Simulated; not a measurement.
BP (started from an entry of an open crystallographic database), relaxed with r2SCAN, was run in a plane-wave code under altered settings. All numbers are computed, without spin polarisation but where a row says otherwise.

```
B P
1.0
     0.00000    2.26832    2.26832
     2.26832    0.00000    2.26832
     2.26832    2.26832    0.00000
B P
1 1
Cartesian
  0.0000 0.0000 0.0000
  1.1342 1.1342 1.1342
```

The base run's other keys:
```yaml
kpoints:
  mp_grid: { grid: [6, 6, 6] }
hamiltonian:
  xc: pbe
scf:
  occupations: { method: fixed }
  n_extra_bands: 4
```

It takes 7 iterations with 459 plane waves at 420 eV and 16 k points, and leaves a mean stress of +1.41 GPa. The gap over this mesh is 1.331 eV. It ran on 4 threads of Arm Neoverse V2, on a shared host.

Outcomes, with energy and stress as changes against the base:
```
                                               setting            outcome  ΔF (meV/atom)  Δ mean stress (GPa)  gap on the mesh (eV)  iterations  wall time
                                   scf.mixing.ndim: 30          converged            0.0                 0.00                 1.331           7     0.24 s
                                     basis.ecutwfc: 40  converged, warned         +10049               -11.83                 1.229           7     0.13 s
                     scf.mixing.preconditioner: kerker          converged            0.0                 0.00                 1.331           6     0.23 s
                                       scf.n_bands: 12            refused              –                    –                     –           –     0.01 s
                       kpoints.mp_grid.grid: [3, 3, 3]          converged           +304                +3.49                 1.336           7     0.18 s
                                  scf.mixing.beta: 5.0            refused              –                    –                     –           –     0.01 s
                                  scf.n_extra_bands: 0          converged            0.0                 0.00                 1.331           6     0.22 s
                       kpoints.mp_grid.grid: [1, 1, 1]          converged         +10931              +105.91                 2.938           8     0.18 s
                                scf.mixing.beta: 0.005          converged            0.0                 0.00                 1.331           9     0.44 s
                               scf.n_extra_bands: 5000            refused              –                    –                     –           –     0.03 s
hamiltonian.pseudopotentials: nc (cutoff then 1116 eV)          converged              –                -0.01                 1.337           7     0.39 s
                                hamiltonian.xc: pbesol          converged              –                -3.09                 1.223           6     0.26 s
                                  hamiltonian.xc: scan            refused              –                    –                     –           –     0.01 s
```
A dash marks a value that wasn't obtained or can't be compared. Stress is positive in compression. The base took 0.23 s.

- basis.ecutwfc: 40. 15 plane waves in place of 459. The free energy moves by +10049 meV an atom, the mean stress by -11.83 GPa and the gap on the mesh by -0.102 eV (to 1.229). The basis is too small: these are errors of the cutoff. Warned: cushion resolved, cutoff below recommended.
- scf.n_bands: 12. It is rejected at once. Error: YAML parse error: line 16 column 3: unknown field `n_bands`, expected one of max_iter, algorithm, n_extra_bands, self_checks, convergence, lower_state_search, omitted_lower_state_checks, lower_solution_reach, mixing, occupations, eigensolver, initial_density, exx
- kpoints.mp_grid.grid: [3, 3, 3]. The free energy moves by +304 meV an atom, the mean stress by +3.49 GPa and the gap on the mesh by +0.005 eV (to 1.336). The mesh is too coarse.
- scf.mixing.beta: 5.0. It is rejected at once. Error: invalid value for `scf.mixing.beta`: must be finite and in (0, 1]; got 5
- kpoints.mp_grid.grid: [1, 1, 1]. The free energy moves by +10931 meV an atom, the mean stress by +105.91 GPa and the gap on the mesh by +1.606 eV (to 2.938). The gap changes mostly because other points are sampled; a mesh that misses a band edge overestimates it. The mesh is too coarse.
- scf.n_extra_bands: 5000. The input is refused before any iteration. Error: inconsistent input (scf.n_extra_bands, basis.ecutwfc, kpoints): n_bands = 5004 exceeds the smallest per-k basis n_pw = 444 (k-point 9, counted from 0 among those solved) — raise basis.ecutwfc or lower scf.n_extra_bands
- hamiltonian.xc: pbesol. The mean stress moves by -3.09 GPa and the gap on the mesh by -0.108 eV (to 1.223). It's another functional on the same cell, so totals aren't comparable.
- hamiltonian.xc: scan. It is rejected at once. Error: YAML parse error: line 12 column 7: hamiltonian.xc: unknown variant `scan`, expected one of […]

Within 1 meV an atom, 0.1 GPa and 0.005 eV of the base stay: scf.mixing.ndim: 30; scf.mixing.preconditioner: kerker; scf.n_extra_bands: 0; scf.mixing.beta: 0.005.
